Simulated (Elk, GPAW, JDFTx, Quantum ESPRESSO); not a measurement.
## AgCl: 4 runs at one level of theory

```
CELL_PARAMETERS angstrom
0.00000 2.73500 2.73500
2.73500 0.00000 2.73500
2.73500 2.73500 0.00000
ATOMIC_POSITIONS crystal
Ag 0.00000 0.00000 0.00000
Cl 0.50000 0.50000 0.50000
```

Alike in all runs: task single point; functional PBE; k mesh 8 × 8 × 8; occupations fermi-dirac, width 0.05 eV; no spin polarisation; no spin-orbit coupling. Pressure is positive in compression and, in plane waves, holds the error of the finite cutoff.

| program and potentials | plane-wave cutoff (eV) | notes | band gap (eV) | pressure (GPa) |
| --- | --- | --- | --- | --- |
| Quantum ESPRESSO, SSSP 1.3 efficiency PBE | 816 | 13 valence electrons an atom on average | 0.97 | 3.86 |
| JDFTx, PseudoDojo-SR-PBE-0.5-standard | 1116 | 13 valence electrons an atom on average | 0.91 | 3.83 |
| GPAW, GPAW PAW data sets (gpaw-data 1.2.1) | 600 | 12 valence electrons an atom on average | 0.88 | 3.99 |
| Elk, all-electron APW+lo | - | - | 0.90 | - |

The band gap spans 0.88 (GPAW, GPAW PAW data sets (gpaw-data 1.2.1)) to 0.97 eV (Quantum ESPRESSO, SSSP 1.3 efficiency PBE), with all-electron results at 0.90. The pressure spans 3.83 (JDFTx, PseudoDojo-SR-PBE-0.5-standard) to 3.99 GPa (GPAW, GPAW PAW data sets (gpaw-data 1.2.1)). The gap is indirect and read on the mesh alone.

The functional is the same throughout but for its coding, so the spread measures potentials, basis and numerics; runs on potential files found faulty are left out.

Wall time of the runs with 2 atoms in the input: PBE single point in Quantum ESPRESSO, 28 s on one thread. They ran on various Arm Neoverse processors. Each time covers all that its run computed. The hosts were shared, so the times are rough. The version of Quantum ESPRESSO was 7.5.
